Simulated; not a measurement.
YCuAs2: the relaxed cell by functional

The starting cell is an entry of the Crystallography Open Database, a measured cell (2002, 293 K):

```
CELL_PARAMETERS angstrom
3.88800 0.00000 0.00000
0.00000 3.88800 0.00000
0.00000 0.00000 9.88100
ATOMIC_POSITIONS crystal
Y 0.50000 0.00000 0.23757
Y 0.00000 0.50000 0.76243
Cu 0.00000 0.00000 0.50000
Cu 0.50000 0.50000 0.50000
As 0.00000 0.00000 0.00000
As 0.50000 0.50000 0.00000
As 0.00000 0.50000 0.33914
As 0.50000 0.00000 0.66086
```

Atoms and cell were relaxed at zero pressure with plane-wave PAW DFT (one set of PAW datasets, made under PBE, for all functionals; 420 eV, r2SCAN 500 eV; 8×8×4 Γ-centred mesh, fermi-dirac occupations of width 0.100 eV; no spin polarisation, no spin-orbit coupling, no dispersion correction), keeping the symmetry (P4/nmm, No. 129).

Problem. Which functional gives the smallest cell, and how wide is the spread?

Solution. The relaxed conventional cells:

```
functional  a (Å)  c (Å)  volume (Å³/atom)
       LDA  3.828  9.602             17.59
    PBEsol  3.861  9.703             18.08
       PBE  3.914  9.885             18.93
    r2SCAN  3.884  9.924             18.72
 the entry  3.888  9.881             18.67
```

LDA gives the smallest volume and PBE the largest, 7.6 % more, the usual order, since LDA overbinds and PBE's gradient terms loosen the lattice. Against the entry's volume: LDA -5.8 %, PBEsol -3.2 %, PBE +1.4 %, r2SCAN +0.2 %; r2SCAN comes nearest.

Caveats: each relaxation keeps the start's symmetry, so a distorted cell may lie lower; computed cells are at 0 K with fixed nuclei, while the entry holds thermal expansion, often some tenths of a per cent in volume and more in soft crystals.

Time and hardware: 5 timed runs behind this (inputs of 8 atoms) needed 51 s to 3.2 min of wall time each (median 77 s), on 2 threads of Intel Xeon Platinum 8259CL (Skylake/Cascade Lake) or Intel Xeon Platinum 8488C (Sapphire Rapids). Launch command: `dft run input.yaml --threads 2 --pin off --max-ram 5632MiB --backend cpu --events-out ev --progress --plain --runs-dir out`. The hosts were shared with other jobs. The program was a development build.
